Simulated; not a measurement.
## TiAl3 (Pm-3m), a vibration from a frozen displacement

Theory: DFT PBEsol, scalar-relativistic, plane waves, PAW. The runs took a 420 eV cutoff, a Γ-centred 12×12×12 mesh and Gaussian smearing (0.15 eV). No spin polarisation. Energies are free energies at this smearing, counted from the undisturbed cell; pressure is positive in compression.

The undisturbed cell (relaxed at this level; this form isn't the usual structure):

```yaml
crystal:
  lattice:
    - [3.94834, 0.00000, 0.00000]
    - [0.00000, 3.94834, 0.00000]
    - [0.00000, 0.00000, 3.94834]
  atoms:
    - { symbol: Ti, position: [0.00000, 0.00000, 0.00000] }
    - { symbol: Al, position: [0.50000, 0.50000, 0.00000] }
    - { symbol: Al, position: [0.50000, 0.00000, 0.50000] }
    - { symbol: Al, position: [0.00000, 0.50000, 0.50000] }
```

Every Al atom is moved by x along the Cartesian unit vector (-1.000, 0.000, 0.000); the cell and all other atoms stay fixed. The cell's volume is 61.55 Å³; the moved atoms weigh 80.945 u together and the others 47.867 u. Some rows repeat others by symmetry and weren't run.

| x (Å) | ΔE (meV/cell) | total force on the moved atoms along the move (eV/Å) | pressure (GPa) |
| --- | --- | --- | --- |
| -0.5000 | 1184.86 | 4.8811 | 7.9633 |
| -0.4375 | 900.77 | 4.2128 | 6.1804 |
| -0.3750 | 657.85 | 3.5644 | 4.5993 |
| -0.3125 | 454.74 | 2.9386 | 3.2339 |
| -0.2500 | 290.10 | 2.3329 | 2.0975 |
| -0.1875 | 162.84 | 1.7412 | 1.2020 |
| -0.1250 | 72.28 | 1.1575 | 0.5567 |
| -0.0625 | 18.06 | 0.5780 | 0.1675 |
| 0.0000 | 0.00 | 0.0000 | 0.0375 |
| 0.0625 | 18.06 | -0.5780 | 0.1675 |
| 0.1250 | 72.28 | -1.1575 | 0.5567 |
| 0.1875 | 162.84 | -1.7412 | 1.2020 |
| 0.2500 | 290.10 | -2.3329 | 2.0975 |
| 0.3125 | 454.74 | -2.9386 | 3.2339 |
| 0.3750 | 657.85 | -3.5644 | 4.5993 |
| 0.4375 | 900.77 | -4.2128 | 6.1804 |
| 0.5000 | 1184.86 | -4.8811 | 7.9633 |

Question: What frequency belongs to this motion?

Answer: The force constant is k = −dF/dx = 9.248 eV/Å², from the parabola through x = -0.0625, 0 and 0.0625. In every cell the moved atoms swing against the rest, so the mass is μ = m₁m₂/(m₁ + m₂) = 30.079 u, and ν̃ = 521.5 cm⁻¹ × √(|k|/μ) = 289 cm⁻¹. The pattern needn't be a normal mode: ν̃² is then a weighted mean of the squared nonzero frequencies at the zone centre of this cell, so it lies between the lowest and the highest of them.

Question: How far does the harmonic law reach?

Answer: At x = -0.500 Å, kx²/2 = 1156.00 meV against the computed 1184.86 meV (+2.5 %): the well is still close to harmonic there.

Question: The pressure changes with x². What does that say about the frequency under compression?

Answer: With E = k(V)x²/2, k ∝ V^(−2γ) and x scaling with the cell as V^(1/3), P − P0 = −∂E/∂V = (2γ − 2/3) ΔE/V. At x = 0.1250 Å, V(P − P0) = 61.55 × 0.51925 / 160.2 eV = 199.48 meV and ΔE = 72.28 meV, so γ = 1/3 + V(P − P0)/(2ΔE) = 1.71. This is the Grüneisen parameter of the motion under uniform scaling of the cell: shrinking the cell evenly by 1 % in volume raises the frequency by about 1.71 %.

In a metal these slopes depend on the k mesh and the smearing.

Cost: 9 runs of about 1.1 core-minutes in all, on Intel Xeon 6975P-C (Granite Rapids) (shared hosts).